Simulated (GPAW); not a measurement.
A calculation with GPAW 26.7.0 of TiPd (native input, structure from a P1 CIF):

File run.py:

```python
from ase.io import read
from gpaw import PW
from gpaw.dft import DFT

atoms = read('TiPd.cif')

dft = DFT(atoms,
          mode=PW(600),
          xc='PBE',
          kpts={'size': (8, 8, 8), 'gamma': True},
          occupations={'name': 'fermi-dirac', 'width': 0.05},
          nbands=27,
          convergence={'density': 1e-05, 'energy': 1e-05},
          maxiter=150,
          txt='gpaw.txt')
print(f'Energy: {dft.calculate_energy():.6f} eV')
print('Forces (eV/A):')
print(dft.calculate_forces().round(4))
print('Stress (eV/A^3):', dft.calculate_stress().round(6))
dft.write_gpw_file('gs.gpw')
```

The input TiPd.cif:

```cif
data_TiPd
_cell_length_a 3.18000000
_cell_length_b 3.18000000
_cell_length_c 3.18000000
_cell_angle_alpha 90.00000000
_cell_angle_beta 90.00000000
_cell_angle_gamma 90.00000000
_space_group_name_H-M_alt 'P1'
_space_group_name_Hall 'P 1'
_space_group_IT_number 1
loop_
_space_group_symop_operation_xyz
'x,y,z'
loop_
_atom_site_label
_atom_site_type_symbol
_atom_site_symmetry_multiplicity
_atom_site_Wyckoff_symbol
_atom_site_fract_x
_atom_site_fract_y
_atom_site_fract_z
_atom_site_occupancy
Pd1 Pd 1 a 0.0000000000 0.0000000000 0.0000000000 1
Ti1 Ti 1 a 0.5000000000 0.5000000000 0.5000000000 1
```

Potentials or basis: GPAW PAW data sets (gpaw-data 1.2.1), pw.

The run is started by

```bash
$ OMP_NUM_THREADS=1 python run.py
```

Task: Write the same calculation in another form: ASE script, structure typed inline.

Result: As run:

File run.py:

```python
from ase import Atoms
from ase.dft.bandgap import bandgap
from ase.io import write
from ase.units import Bohr, GPa
from gpaw import GPAW, PW
from gpaw.elf import elf_from_dft_calculation

atoms = Atoms(['Pd', 'Ti'],
              cell=[[3.18, 0.0, 0.0],
                    [0.0, 3.18, 0.0],
                    [0.0, 0.0, 3.18]],
              scaled_positions=[[0.0, 0.0, 0.0],
                                [0.5, 0.5, 0.5]],
              pbc=True)

calc = GPAW(mode=PW(600),
            xc='PBE',
            kpts={'size': (8, 8, 8), 'gamma': True},
            occupations={'name': 'fermi-dirac', 'width': 0.05},
            nbands=27,
            convergence={'density': 1e-05, 'energy': 1e-05},
            maxiter=150,
            txt='gpaw.txt')
atoms.calc = calc
energy = atoms.get_potential_energy()
forces = atoms.get_forces()
stress = atoms.get_stress()
calc.write('gs.gpw')
write('result.traj', atoms)
print(f'Energy: {energy:.6f} eV')
print('Forces (eV/A):')
print(forces.round(4))
print('Stress (GPa):', (stress / GPa).round(3))
print('Fermi level:', round(calc.get_fermi_level(), 4), 'eV')
print(f'Gap: {bandgap(calc)[0]:.4f} eV, direct: {bandgap(calc, direct=True)[0]:.4f} eV')

# fields on the real-space grid
write('density.cube', atoms, data=calc.get_pseudo_density() * Bohr**3)
write('potential.cube', atoms, data=calc.get_electrostatic_potential())
write('elf.cube', atoms, data=elf_from_dft_calculation(calc).data)
```

Potentials or basis: GPAW PAW data sets (gpaw-data 1.2.1), pw.

Run with:

```sh
$ OMP_NUM_THREADS=1 python run.py
```

Both were run:

|  | native input, structure from a P1 CIF | ASE script, structure typed inline |
| --- | --- | --- |
| Pressure | -0.6 GPa | -0.6 GPa |
| Band gap on the k mesh | none (metal or under the smearing width) | none (metal or under the smearing width) |

Keys that steer only the numerical path or the files written may differ.

Run times: two timed runs behind this (PBE single point; inputs of 2 atoms) needed 24 s of wall time each, on one thread of Arm Neoverse V1. The hosts were shared with other jobs.
